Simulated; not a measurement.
# AlH3O3: gradients and densities at the nuclei, part 2 of 3

Aim: the electric field gradients, contact densities and, where there is spin, contact fields at the nuclei of AlH3O3, and how far they depend on positions and on the level of theory. The cell is a computed entry of the Materials Project. Planned: a single point, then r2SCAN, then a check of method with width, then PBE, crystal datasets, then a check of algorithm with beta with ndim with grid.

DFT, PBE, plane-wave PAW, default files, scalar-relativistic, as far as a step names no other. The steps go on from the part before.

**3. Functional r2SCAN**

File input.yaml:

```yaml
crystal:
  lattice:
    - [5.065757, 0.0, 0.0]
    - [-2.385552, 4.474014, 0.0]
    - [-0.576335, -2.037792, 4.811956]
  atoms:
    - { symbol: Al, position: [0.168916, 0.329411, 0.003711] }
    - { symbol: Al, position: [0.831084, 0.670589, 0.996289] }
    - { symbol: H, position: [0.063791, 0.633537, 0.410542] }
    - { symbol: H, position: [0.936209, 0.366463, 0.589458] }
    - { symbol: H, position: [0.542561, 0.912073, 0.209429] }
    - { symbol: H, position: [0.284899, 0.170968, 0.409006] }
    - { symbol: H, position: [0.715101, 0.829032, 0.590994] }
    - { symbol: H, position: [0.457439, 0.087927, 0.790571] }
    - { symbol: O, position: [0.052983, 0.518505, 0.78081] }
    - { symbol: O, position: [0.199722, 0.088109, 0.205587] }
    - { symbol: O, position: [0.565851, 0.733133, 0.217513] }
    - { symbol: O, position: [0.434149, 0.266867, 0.782487] }
    - { symbol: O, position: [0.800278, 0.911891, 0.794413] }
    - { symbol: O, position: [0.947017, 0.481495, 0.21919] }
kpoints:
  mp_grid: { grid: [5, 5, 4] }
scf:
  occupations: { method: fermi_dirac, width: 0.02 }
hamiltonian:
  xc: r2scan
  pseudopotentials: { kind: paw }
output:
  forces: true
  stress: true
  populations: true
  efg:
    quadrupole_moments_barn: { Al: 0.1466, H: 0.00285783, O: -0.02558 }
    contact_densities: true
```

Command:

```bash
dft run input.yaml --threads 1 --pin off --max-ram 2560MiB --backend cpu --events-out ev --progress --plain --runs-dir out
```

The program printed:

```text
Warning: RAYON_NUM_THREADS=1 ignored (pool sized by the plan → 1); use --threads N
[... 2 set-up lines as earlier in the session ...]
Pseudopotential: Al, paw, valence charge 3, recommended cutoff 500 eV (meta_gga), Al.paw
Pseudopotential: H, paw, valence charge 1, recommended cutoff 500 eV (meta_gga), H.paw
Pseudopotential: O, paw, valence charge 6, recommended cutoff 500 eV (meta_gga), O.paw
Functional definition: r2SCAN
  parameter k0 = 0.174
  parameter k1 = 0.065
  parameter a1 = 4.9479
  exchange = r2scan_x(k0 = k0, k1 = k1, a1 = a1)
  correlation = r2scan_c
Crystal: 14 atoms, lattice volume = 109.059 Å³
Basis set: ecut = 500 eV, 2787 PW (Γ), exchange–correlation on 160×160×160 points (64 copies of the dense FFT grid, shifted against one another)
Bands: 38, of which v1, the nominal top of the filled ones, is band 24 counted from 1 (23 counted from 0)
[... 2 set-up lines as earlier in the session ...]
k-points: 51 of 100
[... 4 set-up lines as earlier in the session ...]
PAW frozen core: Al, regenerated for the run's functional (the file was generated under x = pbe(κ = 0.804, μ = 0.2195149727645171), c = pbe(β = 0.06672455060314922))
PAW frozen core: O, regenerated for the run's functional (the file was generated under x = pbe(κ = 0.804, μ = 0.2195149727645171), c = pbe(β = 0.06672455060314922))
PAW one-centre angular grid: Al, 302 points (default); XC on 160 Gauss nodes
PAW one-centre angular grid: H, 302 points (default); XC on 160 Gauss nodes
PAW one-centre angular grid: O, 302 points (default); XC on 160 Gauss nodes
[... 2 set-up lines as earlier in the session ...]
Functional: x = r2scan, c = r2scan; τ floored in thin density (d = 2e-4 eV/Å³)
SCF iter   1: F=—  HF=-4598.374441 eV  |F-HF|=—  |Δ(HF+E_count)|=         —  Δρ=6.76e-3  dr2=4.51e-2  dr2_τ=7.12e-1  ethr=1.77e-3  ⟨swp⟩=6.1  Hψ=9263  notcnv=0  defer=54
preconditioner: auto → Resta (q_TF=auto, 2.380 Å⁻¹)  ε∞=2.6  [insulator: Δε(μ)=5.634 eV  Ē_g=19.242 eV  σ=0.020 eV  W_gap=1.00  n_scr=20 (ndim 8)  ℏωp=24.6 eV  f_vac=0.033  D(μ)=0.00/eV (n_scr^D=0)  ε∞_Penn≈2.6]
SCF iter   2: F=—  HF=-4598.453035 eV  |F-HF|=—  |Δ(HF+E_count)|=   7.86e-2  Δρ=4.30e-3  dr2=1.11e-2  dr2_τ=1.30e-3  ethr=9.39e-5  ⟨swp⟩=3.0  Hψ=4108  notcnv=0  defer=445
SCF iter   3: F=—  HF=-4598.448613 eV  |F-HF|=—  |Δ(HF+E_count)|=   4.42e-3  Δρ=9.11e-4  dr2=7.52e-4  dr2_τ=1.43e-4  ethr=2.32e-5  ⟨swp⟩=2.7  Hψ=2602  notcnv=0  defer=445
SCF iter   4: F=—  HF=-4598.448620 eV  |F-HF|=—  |Δ(HF+E_count)|=   7.36e-6  Δρ=2.95e-4  dr2=4.79e-5  dr2_τ=1.01e-5  ethr=1.57e-6  ⟨swp⟩=2.1  Hψ=2586  notcnv=0  defer=445
SCF iter   5: F=—  HF=-4598.448618 eV  |F-HF|=—  |Δ(HF+E_count)|=   2.15e-6  Δρ=1.06e-4  dr2=7.52e-6  dr2_τ=1.48e-6  ethr=9.97e-8  ⟨swp⟩=2.4  Hψ=2735  notcnv=0  defer=445
SCF iter   6: F=—  HF=-4598.448618 eV  |F-HF|=—  |Δ(HF+E_count)|=   3.19e-8  Δρ=2.87e-5  dr2=7.85e-7  dr2_τ=6.51e-8  ethr=1.57e-8  ⟨swp⟩=2.0  Hψ=2318  notcnv=0  defer=445
SCF iter   7: F=-4598.448618 eV  HF=-4598.448618 eV  |F-HF|=3.60e-9  |Δ(HF+E_count)|=   1.32e-7  Δρ=7.65e-6  dr2=5.38e-8  dr2_τ=4.02e-9  ethr=2.08e-10  ⟨swp⟩=11.5  Hψ=11235  notcnv=0
SCF 1 converged in 7 iterations: F = -4598.448618 eV  dr2 = 5.38e-8
SCF converged after 7 iterations
Free energy (F): -4598.448618 eV
Harris-Foulkes:  -4598.448618 eV  (|F-HF|=3.60e-9)
Internal energy: -4598.448618 eV  (E = F + TS)
E sigma→0 (E₀):  -4598.448618 eV
Fermi energy:    4.777689 eV
--- Per-component energies (eV) ---
  E_band       = -239.617557
  E_kinetic    = 1203.479093
  E_local      = -2697.287261  (includes V_loc(G=0)·N_el)
  E_nonlocal   = 311.804408
  E_hartree    = 954.948642
  E_xc         = -570.897678
  E_vxc        = -780.234816  (∫ρ·V_xc dr)
  E_paw        = -1912.971970  (= ΣΔE_a)
  E_vpaw       = -237.452729  (= ΣTr[D̂ρ^β])
  E_aug_tail   = 0.003840  (compensation charges beyond the density's cutoff)
  E_vtau       = 50.178773  (kinetic-family band-sum trace: ∫τ·v_τ [+ j·A + Jᵃ·Aᵃ] dr)
  E_ewald      = -1887.215830
  E_core_change = -0.311862  (= ΣΔE_core)
  E_smearing   = -0.000000  (= −TS)
  E_closure    = -0.000000  (closes the sum)
  Σ components = -4598.448618   (vs F -4598.448618, Δ=0.00e0)
--- Forces (eV/Å), atoms counted from 1 ---
  atom   1  Al    -0.03548093     0.01765249    -0.01769435
  atom   2  Al     0.03548093    -0.01765249     0.01769435
  atom   3  H     -0.02333603    -0.12379039    -0.50049250
  atom   4  H      0.02333603     0.12379039     0.50049250
  atom   5  H      0.27501513    -0.40872625    -0.00235848
  atom   6  H     -0.08119173     0.06516693    -0.51185320
  atom   7  H      0.08119173    -0.06516693     0.51185320
  atom   8  H     -0.27501513     0.40872625     0.00235848
  atom   9  O     -0.09345286    -0.25707917    -0.26804427
  atom  10  O     -0.06634303     0.02971638     0.31278438
  atom  11  O     -0.21207086     0.33205761    -0.26044831
  atom  12  O      0.21207086    -0.33205761     0.26044831
  atom  13  O      0.06634303    -0.02971638    -0.31278438
  atom  14  O      0.09345286     0.25707917     0.26804427
  max |Σ_I F_I| component: 5.55e-17 eV/Å
--- Stress (GPa, compression-positive) ---
       -4.380418       0.595153      -0.445763
        0.595151      -5.081370      -0.557500
       -0.445778      -0.557508      -6.053244
  P = ⅓ Tr σ = -5.1717 GPa (-51.717 kbar)
--- PAW observables at the nuclei: V_zz in 10²¹ V/m², potentials from the cell's mean, atoms counted from 1 ---
  atom   1  Al V_zz =    -0.593780   η = 0.3136   by run symmetry: allowed   C_q = -2.1048 MHz
            electrostatic potential = -1224.602164 V   contact ρ = 10060.105924 e/Å³
  atom   2  Al V_zz =    -0.593780   η = 0.3136   by run symmetry: allowed   C_q = -2.1048 MHz
            electrostatic potential = -1224.602164 V   contact ρ = 10060.105924 e/Å³
  atom   3  H  V_zz =    +4.026504   η = 0.0326   by run symmetry: allowed   C_q = +0.2782 MHz
            electrostatic potential = -36.702008 V   contact ρ = 2.970322 e/Å³
  atom   4  H  V_zz =    +4.026504   η = 0.0326   by run symmetry: allowed   C_q = +0.2782 MHz
            electrostatic potential = -36.702008 V   contact ρ = 2.970322 e/Å³
  atom   5  H  V_zz =    +3.747260   η = 0.0164   by run symmetry: allowed   C_q = +0.2589 MHz
            electrostatic potential = -36.688926 V   contact ρ = 2.893979 e/Å³
  atom   6  H  V_zz =    +3.280200   η = 0.0596   by run symmetry: allowed   C_q = +0.2267 MHz
            electrostatic potential = -36.836159 V   contact ρ = 2.778570 e/Å³
  atom   7  H  V_zz =    +3.280200   η = 0.0596   by run symmetry: allowed   C_q = +0.2267 MHz
            electrostatic potential = -36.836159 V   contact ρ = 2.778570 e/Å³
  atom   8  H  V_zz =    +3.747260   η = 0.0164   by run symmetry: allowed   C_q = +0.2589 MHz
            electrostatic potential = -36.688926 V   contact ρ = 2.893979 e/Å³
  atom   9  O  V_zz =   +12.780085   η = 0.4200   by run symmetry: allowed   C_q = -7.9048 MHz
            electrostatic potential = -618.916624 V   contact ρ = 2149.685482 e/Å³
  atom  10  O  V_zz =   +11.252532   η = 0.5734   by run symmetry: allowed   C_q = -6.9599 MHz
            electrostatic potential = -619.045144 V   contact ρ = 2148.848231 e/Å³
  atom  11  O  V_zz =   +11.671982   η = 0.2691   by run symmetry: allowed   C_q = -7.2194 MHz
            electrostatic potential = -618.724846 V   contact ρ = 2149.858695 e/Å³
  atom  12  O  V_zz =   +11.671982   η = 0.2691   by run symmetry: allowed   C_q = -7.2194 MHz
            electrostatic potential = -618.724846 V   contact ρ = 2149.858695 e/Å³
  atom  13  O  V_zz =   +11.252532   η = 0.5734   by run symmetry: allowed   C_q = -6.9599 MHz
            electrostatic potential = -619.045144 V   contact ρ = 2148.848231 e/Å³
  atom  14  O  V_zz =   +12.780085   η = 0.4200   by run symmetry: allowed   C_q = -7.9048 MHz
            electrostatic potential = -618.916624 V   contact ρ = 2149.685482 e/Å³
--- Band table (eV; the first three rows and the last of 51) ---
  k-point 0: bands = ["-18.0036", "-16.7639", "-16.6381", "-16.4052", "-16.4039", "-16.0801", "-5.5493", "-4.2693", "-4.1349", "-3.3510", "-3.0590", "-2.9031", "-2.0869", "-1.2840", "-0.5524", "-0.2243", "-0.2038", "0.0884", "0.8073", "1.1390", "1.4724", "1.5381", "1.6899", "1.9232", "7.5716", "11.1648", "13.0410", "13.1713", "13.6254", "14.0918", "14.4663", "14.4841", "14.6717", "15.1484", "15.4861", "16.5670", "17.3218", "17.5093"]
  k-point 1: bands = ["-17.8612", "-16.8092", "-16.6848", "-16.5986", "-16.3136", "-16.0936", "-5.1587", "-4.1945", "-4.1035", "-3.1228", "-3.0263", "-2.9728", "-2.4215", "-1.2026", "-0.6621", "-0.3990", "-0.1720", "0.0151", "0.7123", "1.1068", "1.2172", "1.4946", "1.6413", "1.8937", "8.3623", "11.1006", "12.5219", "13.2713", "13.6121", "13.9412", "14.2989", "14.3852", "14.7973", "15.1414", "15.7110", "16.6836", "17.0337", "17.4433"]
  k-point 2: bands = ["-17.6388", "-17.0566", "-16.7230", "-16.4982", "-16.4529", "-16.0563", "-4.7498", "-4.0715", "-3.7056", "-3.5421", "-3.0654", "-2.8126", "-2.5777", "-1.1542", "-0.7175", "-0.6910", "-0.2062", "-0.0930", "0.4239", "1.1052", "1.2399", "1.4355", "1.5877", "1.8961", "9.5218", "10.4217", "12.4337", "13.2758", "13.5779", "13.8891", "14.1879", "14.2007", "14.9158", "15.2260", "15.6386", "16.4507", "17.5706", "17.6265"]
  k-point 50: bands = ["-17.6008", "-17.0037", "-16.6440", "-16.5582", "-16.5002", "-16.1276", "-5.1273", "-4.2873", "-4.1742", "-3.3487", "-2.9743", "-2.5395", "-2.0398", "-1.0115", "-0.8557", "-0.1753", "-0.0296", "0.1285", "0.5102", "0.8761", "1.0724", "1.2714", "1.4353", "1.8056", "9.4282", "11.0807", "12.0934", "12.3783", "13.4651", "14.2534", "14.4135", "14.9203", "15.2201", "15.8770", "16.0998", "16.4048", "16.9372", "17.1367"]
--- Löwdin populations: 14 sites ---
  site symbol       q [e]
     0     Al      1.6613
     1     Al      1.6613
     2      H      0.6197
     3      H      0.6197
     4      H      0.6103
     5      H      0.6184
     6      H      0.6184
     7      H      0.6103
     8      O      6.7619
     9      O      6.7780
    10      O      6.7508
    11      O      6.7508
    12      O      6.7780
    13      O      6.7619
  spilling = 0.008312 (of n_electrons = 48.000000)
```

Run time: 26 s. Hardware: 1 thread of Intel Xeon Platinum 8488C (Sapphire Rapids), shared host; peak memory 0.83 GiB.

The run ends with gap on the mesh 5.62 eV, largest force 0.522 eV/Å, pressure -5.2 GPa.

What changed since step 2 (V_zz in 10²¹ V/m²):

```tsv
site	atoms	V_zz, PBE	V_zz, r2SCAN	η, PBE	η, r2SCAN
Al	1, 2	-0.59	-0.59	0.31	0.31
H3	3, 4	4.11	4.03	0.03	0.03
H5	5, 8	3.82	3.75	0.01	0.02
H6	6, 7	3.37	3.28	0.06	0.06
O9	9, 14	12.31	12.78	0.44	0.42
O10	10, 13	10.91	11.25	0.60	0.57
O11	11, 12	11.18	11.67	0.27	0.27
```

The sizes of the gradients above 0.15 moved by 2.6 % in the median, 4 % at the site that moves most (small gradients counted from 0.15; O11, 11.18 to 11.67). The cutoff follows the datasets, from 420 to 500 eV.

**4. Trying other settings (scf.occupations.method = tetrahedron_uncorrected, scf.occupations.width removed)**

input.yaml, as its differences from that of step 3:

```diff
@@ -23,5 +23,5 @@
 scf:
-  occupations: { method: fermi_dirac, width: 0.02 }
+  occupations: { method: tetrahedron_uncorrected }
 hamiltonian:
-  xc: r2scan
+  xc: pbe
   pseudopotentials: { kind: paw }
```

Command:

```bash
dft run input.yaml --threads 1 --pin off --max-ram 2560MiB --backend cpu --events-out ev --progress --plain --runs-dir out
```

The program printed:

```text
Warning: RAYON_NUM_THREADS=1 ignored (pool sized by the plan → 1); use --threads N
band count auto-derived: 39 (N_el = 48.0; filled up to band 24; 38 by the electrons, moments and atoms)
[... 10 set-up lines as earlier in the session ...]
Crystal: 14 atoms, lattice volume = 109.059 Å³
Basis set: ecut = 420 eV, 2135 PW (Γ), exchange–correlation on 72×72×72 points (8 copies of the dense FFT grid, shifted against one another)
Bands: 39, of which v1, the nominal top of the filled ones, is band 24 counted from 1 (23 counted from 0)
[... 2 set-up lines as earlier in the session ...]
k-points: 51 of 100
[... 10 set-up lines as earlier in the session ...]
SCF iter   1: F=—  HF=-4584.132618 eV  |F-HF|=—  |Δ(HF+E_count)|=         —  Δρ=2.11e-3  dr2=2.45e-3  ethr=1.77e-3  ⟨swp⟩=6.0  Hψ=9498  notcnv=0  defer=79
preconditioner: auto → Resta (q_TF=auto, 2.380 Å⁻¹)  ε∞=2.8  [insulator: Δε(μ)=4.964 eV  Ē_g=18.226 eV  n_scr=20 (ndim 8)  ℏωp=24.6 eV  f_vac=0.033  ε∞_Penn≈2.8]
SCF iter   2: F=—  HF=-4584.131042 eV  |F-HF|=—  |Δ(HF+E_count)|=   1.58e-3  Δρ=1.05e-3  dr2=4.94e-4  ethr=5.09e-6  ⟨swp⟩=2.7  Hψ=4044  notcnv=0  defer=480
SCF iter   3: F=—  HF=-4584.130139 eV  |F-HF|=—  |Δ(HF+E_count)|=   9.03e-4  Δρ=4.15e-4  dr2=1.23e-4  ethr=1.03e-6  ⟨swp⟩=2.0  Hψ=2712  notcnv=0  defer=480
SCF iter   4: F=—  HF=-4584.130049 eV  |F-HF|=—  |Δ(HF+E_count)|=   9.00e-5  Δρ=7.43e-5  dr2=3.84e-6  ethr=2.56e-7  ⟨swp⟩=3.0  Hψ=3173  notcnv=0  defer=480
SCF iter   5: F=—  HF=-4584.130047 eV  |F-HF|=—  |Δ(HF+E_count)|=   2.52e-6  Δρ=2.65e-5  dr2=6.77e-7  ethr=7.99e-9  ⟨swp⟩=2.9  Hψ=3025  notcnv=0  defer=480
SCF iter   6: F=—  HF=-4584.130047 eV  |F-HF|=—  |Δ(HF+E_count)|=   3.11e-7  Δρ=1.69e-5  dr2=2.35e-7  ethr=1.41e-9  ⟨swp⟩=3.0  Hψ=3346  notcnv=0  defer=480
SCF iter   7: F=-4584.130047 eV  HF=-4584.130047 eV  |F-HF|=1.04e-8  |Δ(HF+E_count)|=   2.88e-8  Δρ=3.26e-6  dr2=7.87e-9  ethr=2.08e-10  ⟨swp⟩=8.3  Hψ=8873  notcnv=0
SCF 1 converged in 7 iterations: F = -4584.130047 eV  dr2 = 7.87e-9
SCF converged after 7 iterations
Free energy (F): -4584.130047 eV
Harris-Foulkes:  -4584.130047 eV  (|F-HF|=1.04e-8)
Internal energy: -4584.130047 eV  (E = F + TS)
E sigma→0 (E₀):  -4584.130047 eV
Fermi energy:    2.437245 eV
--- Per-component energies (eV) ---
  E_band       = -203.841810
  E_kinetic    = 1197.559603
  E_local      = -2692.563800  (includes V_loc(G=0)·N_el)
  E_nonlocal   = 316.605878
  E_hartree    = 950.262619
  E_xc         = -578.710350
  E_vxc        = -696.035330  (∫ρ·V_xc dr)
  E_paw        = -1890.075883  (= ΣΔE_a)
  E_vpaw       = -229.941339  (= ΣTr[D̂ρ^β])
  E_aug_tail   = 0.007716  (compensation charges beyond the density's cutoff)
  E_ewald      = -1887.215830
  E_smearing   = -0.000000  (= −TS)
  E_closure    = -0.000000  (closes the sum)
  Σ components = -4584.130047   (vs F -4584.130047, Δ=0.00e0)
--- Forces (eV/Å), atoms counted from 1 ---
  atom   1  Al    -0.02548536     0.01664699    -0.00946594
  atom   2  Al     0.02548536    -0.01664699     0.00946594
  atom   3  H      0.02839799    -0.02252369    -0.11705178
  atom   4  H     -0.02839799     0.02252369     0.11705178
  atom   5  H      0.05602271    -0.08623593    -0.02024523
  atom   6  H     -0.02967793     0.03421150    -0.07701268
  atom   7  H      0.02967793    -0.03421150     0.07701268
  atom   8  H     -0.05602271     0.08623593     0.02024523
  atom   9  O      0.00544410    -0.02281049    -0.10251894
  atom  10  O      0.03445101     0.03039498     0.10294238
  atom  11  O     -0.04700160     0.10258022    -0.00724458
  atom  12  O      0.04700160    -0.10258022     0.00724458
  atom  13  O     -0.03445101    -0.03039498    -0.10294238
  atom  14  O     -0.00544410     0.02281049     0.10251894
  max |Σ_I F_I| component: 6.94e-18 eV/Å
--- Stress (GPa, compression-positive) ---
        0.215901       0.193059      -0.256247
        0.193059       0.121670      -0.208802
       -0.256254      -0.208802      -0.335282
  P = ⅓ Tr σ = 0.0008 GPa (0.008 kbar)
--- PAW observables at the nuclei: V_zz in 10²¹ V/m², potentials from the cell's mean, atoms counted from 1 ---
  atom   1  Al V_zz =    -0.590145   η = 0.3105   by run symmetry: allowed   C_q = -2.0919 MHz
            electrostatic potential = -1225.301869 V   contact ρ = 10078.087450 e/Å³
  atom   2  Al V_zz =    -0.590145   η = 0.3105   by run symmetry: allowed   C_q = -2.0919 MHz
            electrostatic potential = -1225.301869 V   contact ρ = 10078.087450 e/Å³
  atom   3  H  V_zz =    +4.111231   η = 0.0314   by run symmetry: allowed   C_q = +0.2841 MHz
            electrostatic potential = -36.732707 V   contact ρ = 3.042507 e/Å³
  atom   4  H  V_zz =    +4.111231   η = 0.0314   by run symmetry: allowed   C_q = +0.2841 MHz
            electrostatic potential = -36.732707 V   contact ρ = 3.042507 e/Å³
  atom   5  H  V_zz =    +3.824569   η = 0.0134   by run symmetry: allowed   C_q = +0.2643 MHz
            electrostatic potential = -36.730637 V   contact ρ = 2.967512 e/Å³
  atom   6  H  V_zz =    +3.367861   η = 0.0578   by run symmetry: allowed   C_q = +0.2327 MHz
            electrostatic potential = -36.903605 V   contact ρ = 2.856031 e/Å³
  atom   7  H  V_zz =    +3.367861   η = 0.0578   by run symmetry: allowed   C_q = +0.2327 MHz
            electrostatic potential = -36.903605 V   contact ρ = 2.856031 e/Å³
  atom   8  H  V_zz =    +3.824569   η = 0.0134   by run symmetry: allowed   C_q = +0.2643 MHz
            electrostatic potential = -36.730637 V   contact ρ = 2.967512 e/Å³
  atom   9  O  V_zz =   +12.313806   η = 0.4356   by run symmetry: allowed   C_q = -7.6164 MHz
            electrostatic potential = -618.965688 V   contact ρ = 2154.750114 e/Å³
  atom  10  O  V_zz =   +10.910630   η = 0.5954   by run symmetry: allowed   C_q = -6.7485 MHz
            electrostatic potential = -619.090445 V   contact ρ = 2153.904225 e/Å³
  atom  11  O  V_zz =   +11.178217   η = 0.2727   by run symmetry: allowed   C_q = -6.9140 MHz
            electrostatic potential = -618.776850 V   contact ρ = 2154.915303 e/Å³
  atom  12  O  V_zz =   +11.178217   η = 0.2727   by run symmetry: allowed   C_q = -6.9140 MHz
            electrostatic potential = -618.776850 V   contact ρ = 2154.915303 e/Å³
  atom  13  O  V_zz =   +10.910630   η = 0.5954   by run symmetry: allowed   C_q = -6.7485 MHz
            electrostatic potential = -619.090445 V   contact ρ = 2153.904225 e/Å³
  atom  14  O  V_zz =   +12.313806   η = 0.4356   by run symmetry: allowed   C_q = -7.6164 MHz
            electrostatic potential = -618.965688 V   contact ρ = 2154.750114 e/Å³
--- Band table (eV; the first three rows and the last of 51) ---
  k-point 0: bands = ["-16.5695", "-15.3118", "-15.1908", "-14.9544", "-14.9475", "-14.6287", "-4.9970", "-3.7133", "-3.5887", "-2.7912", "-2.5453", "-2.4043", "-1.5426", "-0.7786", "-0.0449", "0.2744", "0.3098", "0.5800", "1.3058", "1.6323", "1.9516", "2.0296", "2.1691", "2.4064", "7.3891", "10.8691", "12.6830", "12.8275", "13.2254", "13.7185", "13.9794", "14.1368", "14.3765", "14.6937", "14.8137", "15.9778", "16.7340", "16.8565", "17.1440"]
  k-point 1: bands = ["-16.4265", "-15.3669", "-15.2326", "-15.1441", "-14.8631", "-14.6415", "-4.6149", "-3.6364", "-3.5576", "-2.5750", "-2.5456", "-2.4253", "-1.8759", "-0.6977", "-0.1547", "0.1075", "0.3287", "0.5093", "1.2091", "1.6003", "1.6937", "1.9876", "2.1217", "2.3758", "8.1714", "10.7923", "12.2057", "12.9273", "13.2818", "13.5527", "13.8367", "13.9974", "14.3393", "14.7450", "15.1028", "16.0835", "16.4020", "16.8748", "17.5002"]
  k-point 2: bands = ["-16.2012", "-15.6232", "-15.2651", "-15.0528", "-14.9971", "-14.6050", "-4.2167", "-3.5216", "-3.1746", "-2.9767", "-2.5821", "-2.2578", "-2.0309", "-0.6488", "-0.2141", "-0.1780", "0.2968", "0.3945", "0.9242", "1.6006", "1.7135", "1.9322", "2.0683", "2.3768", "9.3210", "10.1079", "12.1392", "12.9815", "13.2546", "13.4584", "13.7371", "13.7441", "14.4769", "14.9342", "14.9930", "15.8439", "16.9338", "17.0304", "17.3001"]
  k-point 50: bands = ["-16.1626", "-15.5580", "-15.1946", "-15.1105", "-15.0531", "-14.6752", "-4.5859", "-3.7542", "-3.6300", "-2.7939", "-2.4214", "-1.9934", "-1.5401", "-0.5067", "-0.3553", "0.3215", "0.4703", "0.6246", "1.0067", "1.3704", "1.5604", "1.7605", "1.9149", "2.2895", "9.2365", "10.8568", "11.8265", "12.0527", "13.0103", "13.7549", "13.9252", "14.4648", "14.6978", "15.3968", "15.6101", "15.8321", "16.3504", "16.5639", "16.8343"]
--- Löwdin populations: 14 sites ---
  site symbol       q [e]
     0     Al      1.7273
     1     Al      1.7273
     2      H      0.6240
     3      H      0.6240
     4      H      0.6150
     5      H      0.6258
     6      H      0.6258
     7      H      0.6150
     8      O      6.7357
     9      O      6.7506
    10      O      6.7238
    11      O      6.7238
    12      O      6.7506
    13      O      6.7357
  spilling = 0.008244 (of n_electrons = 48.000000)
```

Wall time 12 s (1 thread of Intel Xeon Platinum 8488C (Sapphire Rapids), shared host); peak memory 0.53 GiB.

State: gap on the mesh 4.95 eV, largest force 0.123 eV/Å, pressure 0.0 GPa.

Against step 2 (V_zz in 10²¹ V/m²):

```tsv
site	atoms	V_zz, PBE	V_zz, new settings	η, PBE	η, new settings
Al	1, 2	-0.59	-0.59	0.31	0.31
H3	3, 4	4.11	4.11	0.03	0.03
H5	5, 8	3.82	3.82	0.01	0.01
H6	6, 7	3.37	3.37	0.06	0.06
O9	9, 14	12.31	12.31	0.44	0.44
O10	10, 13	10.91	10.91	0.60	0.60
O11	11, 12	11.18	11.18	0.27	0.27
```

The sizes of the gradients above 0.15 moved by less than 0.1 % at any site. The free energy stayed within 0.1 meV/atom.

[end of part 2 of 3]
